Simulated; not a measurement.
Runs of the program on LaTe. Symmetry: Fm-3m, No. 225, cubic system. The conventional cell has a = 6.436 Å, b = 6.436 Å, c = 6.436 Å, α = 90.00°, β = 90.00°, γ = 90.00°. La (site symmetry m-3m) has 6 Te at 3.22 Å as nearest neighbours. Te (site symmetry m-3m) is surrounded by 6 La at 3.22 Å.

```csv
task,level,spin,cell,k mesh,gap on the mesh (eV),pressure (GPa),relaxed volume (Å³/atom)
single point,HSE06,"SOC, no magnetisation",as given,3 × 3 × 3,none,(a),-
relaxation of cell and atoms,HSE06,off,relaxed,4 × 4 × 4,none,0.0,33.62
relaxation of cell and atoms,PBE0,off,relaxed,4 × 4 × 4,none,0.0,33.60
relaxation of cell and atoms,HSE03,off,relaxed,4 × 4 × 4,none,0.0,33.70
single point,PBE0,"SOC, no magnetisation",as given,3 × 3 × 3,none,(b),-
```

Alike in all rows: potentials or basis built-in PAW; cutoff (eV) 420; smearing fermi-dirac 0.05 eV; the mesh is coarse, so values aren't converged.

Question: Estimate the missing entries.

Answer: (a) 1.0; (b) 0.9.

Caveats: all runs use coarse meshes; the magnetic or orbital state may not be the lowest; the PAW data sets come from PBE, with cores solved anew for the run's functional, which leaves a small shift of forces and pressure; the plane-wave basis is chosen anew once the cell has moved, so the energies of steps on either side of that aren't comparable (some runs); the thresholds are loose for stress (some runs).

A k mesh can miss the band edges, and rows without SOC leave out spin-orbit coupling on La, Te.

A gap of «none» marks a metal or a gap under the smearing width.

Wall times with 2 atoms in the input: HSE06 cell relaxation, 42 s on 2 threads; HSE03 cell relaxation, 53 s on 2 threads; HSE06 single point with spin-orbit coupling, 61 s on 2 threads; PBE0 single point with spin-orbit coupling, 96 s on one thread; PBE0 cell relaxation, 1.7 min on one thread. They ran on various Arm Neoverse and Intel Xeon processors. This isn't a like-for-like benchmark. The hosts were shared, so the times are rough. The program was a development build.
